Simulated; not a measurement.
A crystal relaxed with r2SCAN in a PAW code has space group F-43m (No. 216) and a = 5.545 Å.

```
atom  site       x       y       z
  Xx    4a  0.0000  0.0000  0.0000
  Ge    4c  0.2500  0.2500  0.2500
```

The r2SCAN gap is indirect, 0.77 eV (Γ to Γ–X (0.84 of the way from Γ)), below the direct gap of 2.15 eV at Γ. HSE06 gives an indirect gap of 1.10 eV, from Γ to Γ–X (0.84 of the way from Γ); the least direct gap is 2.55 eV at Γ. PBE gives an indirect gap of 0.57 eV, from Γ to Γ–X (0.80 of the way from Γ); the least direct gap is 1.65 eV at Γ. Meshes: r2SCAN 8×8×8, HSE06 6×6×6, PBE 8×8×8. r2SCAN's ε∞ is 12.9 in all directions.

Task: Which element is Xx?
A. Pb
B. Sn
C. Si
D. C

Result: C. Xx is Si: SiGe (F-43m) from a database of computed structures. Around Si lie 4 Ge at 2.40 Å; around Ge lie 4 Si at 2.40 Å.

No spin polarisation and no zero-point or thermal motion.

The runs are scalar-relativistic, without spin-orbit coupling.

Where an edge lies off the special points, it is a point of the mesh or the k point where a search put PBE's edge or least direct gap, reused for the other functionals, whose own edges may lie a little apart; PBE's own value is read along its path and can be a few hundredths of an eV high.

The meshes of the hybrids are coarse, so their gaps aren't converged to the digits shown.

Time and hardware: 8 timed runs behind this (inputs of 2 atoms) took 2.1 to 93 s of wall time each (median 9.1 s), on 2 threads of Arm Neoverse N1. Of these: PBE band structure, 2.9 s; r2SCAN single point, 4.4 s; PBE relaxation, 6.1 s; r2SCAN relaxation, 12 s; HSE06 single point, 93 s. Each time covers all that its run computed. The hosts were shared with other jobs. The program was a development build.
